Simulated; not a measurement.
## Al$_{3}$GaN$_{4}$: an alloy series on one sublattice

Al$_{3}$GaN$_{4}$, Pm, a = 5.043 Å, b = 3.130 Å, c = 5.418 Å, β = 90.0°. The structure is a Materials Project entry; whether it is the stable form wasn't checked. The program: PBEsol, PAW, 420 eV, Γ-centred 8×8×8 mesh on 16 atoms, Gaussian smearing 0.10 eV; no spin polarisation. In replaces Al on a share x of its sites in ordered cells of 16 atoms, relaxed within their symmetry; both ends keep this structure, and each row is the lowest of the orders tried at that x (1 to 2). The mixing energy is per mixed site over the two ends. The end at x = 1, In3GaN4, was made by replacing every Al; whether it exists in this structure wasn't checked, and against its stable phases the mixing energies would lie higher. A gap is open only at x = 0.00, 0.33, 0.50, 0.67, 0.83; the other cells are metals at this level.

| x | mixing energy (meV/site) | V (Å³/atom) |
| --- | --- | --- |
| 0.000 | 0.0 | 10.691 |
| 0.333 | ? | ? |
| 0.500 | 125.5 | 12.443 |
| 0.667 | 112.4 | 13.074 |
| 0.833 | 103.6 | 13.749 |
| 1.000 | 0.0 | 14.374 |

Task: Fit the regular-solution form ΔH = Ω x(1 − x), and V = the straight line between the end volumes + b x(1 − x), to the other rows and predict the missing row.

Result: With w = x(1 − x): x = 0.500, w = 0.2500, ΔH/w = 502, excess volume -0.090; x = 0.667, w = 0.2221, ΔH/w = 506, excess volume -0.074; x = 0.833, w = 0.1391, ΔH/w = 745, excess volume -0.010. Least squares through zero (Σ w·y / Σ w²) gives Ω = 539.3 meV and b = -0.3056 Å³. ΔH/w isn't constant, so Ω is only an average. At face value a random solution would unmix below Ω/2k_B = 3100 K. The orders tried at one x differ by up to 26 meV/site, and taking the lowest tends to put Ω under a random alloy's. At x = 0.333, w = 0.2221: ΔH = 119.8 meV/site and V = 11.850 Å³/atom (computed 11.836). The run gave 86.7 meV/site, so the fit is 33.1 meV/site too high, within twice the rms miss on the fitted rows (17.9 meV/site): the form describes this series only roughly.

The computed energies at x = 0.333 and 0.667 differ by 25.7 meV/site, which can't be told from the effect of order: the orders tried at one x differ by up to 26 meV/site.

Cost: 7 runs of about 55 core-minutes in all, on AMD EPYC 9R45 (Zen 5) (shared hosts).